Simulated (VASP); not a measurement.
The system is Rb2WCl6.

```xyz
9
Lattice="0.0000 4.9785 4.9785 4.9785 0.0000 4.9785 4.9785 4.9785 0.0000" Properties=species:S:1:pos:R:3 pbc="T T T"
W     0.0000    0.0000    0.0000
Rb    7.4678    7.4678    7.4678
Rb    2.4893    2.4893    2.4893
Cl    4.9785    4.9785    2.3598
Cl    4.9785    4.9785    7.5972
Cl    4.9785    2.3598    4.9785
Cl    2.3598    4.9785    4.9785
Cl    4.9785    7.5972    4.9785
Cl    7.5972    4.9785    4.9785
```

```yaml
Program: VASP 6.6.1
Task: single point
Functional: PBE
Potentials_or_basis: VASP PAW PBE potentials, release 64 (W_sv, Rb_sv, Cl)
Cutoff: 520 eV
k_mesh: 5 × 5 × 5
Occupations: fermi-dirac, width 0.05 eV
Spin: no spin polarisation
```

On this cell: pressure 2.0 GPa; largest force 0.330 eV/Å; band gap on the k mesh none (metal or under the smearing width).

The same run follows on a disturbed copy (atoms moved at random, drawn with an rms of 0.05 Å):

```xyz
9
Lattice="0.0000 4.9785 4.9785 4.9785 0.0000 4.9785 4.9785 4.9785 0.0000" Properties=species:S:1:pos:R:3 pbc="T T T"
W    -0.0357    0.0188   -0.0149
Rb    7.4407    7.4636    7.4839
Rb    2.4968    2.5049    2.5086
Cl    4.9511    4.9553    2.3324
Cl    4.9759    4.9755    7.5512
Cl    4.9718    2.3715    5.0157
Cl    2.3553    5.0042    4.9517
Cl    5.0019    7.6259    4.9870
Cl    7.6138    4.9689    4.9426
```

Q: What changes?

A: The energy (extrapolated to zero smearing) moves by +4.4 meV/atom; pressure 2.2 GPa; largest force 0.883 eV/Å; band gap on the k mesh none (metal or under the smearing width).

Forces in eV/Å, atoms in the order of the input:
```
W    0.833 -0.056 -0.286
Rb   0.022  0.006 -0.021
Rb  -0.015 -0.019 -0.022
Cl   0.017  0.074  0.494
Cl  -0.025  0.064 -0.018
Cl  -0.043  0.375 -0.083
Cl   0.131  0.022  0.029
Cl  -0.040 -0.498 -0.086
Cl  -0.881  0.032 -0.008
```

Stress tensor (GPa, compression positive):
```
 2.42  0.00  0.04
 0.00  2.26 -0.02
 0.04 -0.02  1.78
```

Cost: of two timed runs behind this (PBE single point; inputs of 9 atoms), the shorter took 2.3 min of wall time and the longer 16 min, on one MPI rank of Intel Xeon Platinum 8375C (Ice Lake). Launch command: `mpirun -np 1 vasp_std > vasp.out`. The hosts were shared, so the times are rough.
